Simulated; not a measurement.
BePd: equation of state with PBEsol

The system is BePd.

```
Pd Be
1.0
     2.81300    0.00000    0.00000
     0.00000    2.81300    0.00000
     0.00000    0.00000    2.81300
Pd Be
1 1
Direct
  0.50000 0.50000 0.50000
  0.00000 0.00000 0.00000
```

| Quantity | Value |
| --- | --- |
| Program | unnamed code |
| Task | equation of state |
| Functional | PBEsol |
| Potentials or basis | all-electron LAPW, scalar-relativistic |
| Basis error allowed | 0.0005 eV/atom |
| k mesh | 9 × 9 × 9 |
| Occupations | fermi-dirac, width 0.05 eV |
| Spin | no spin polarisation |

```yaml
Equilibrium_volume: 10.94 Å³/atom
Bulk_modulus: 192 GPa
Pressure_derivative_of_the_bulk_modulus: 4.6
```

Energy against volume, from the lowest point:
```csv
volume (Å³/atom),energy (meV/atom)
10.462,13.79
10.684,3.79
10.907,0.00
11.130,1.75
11.352,8.44
11.575,19.55
11.797,34.61
```

All runs of the series together: 37 s on 1 thread of AMD EPYC 7R13 Processor (Zen 3) (shared host).
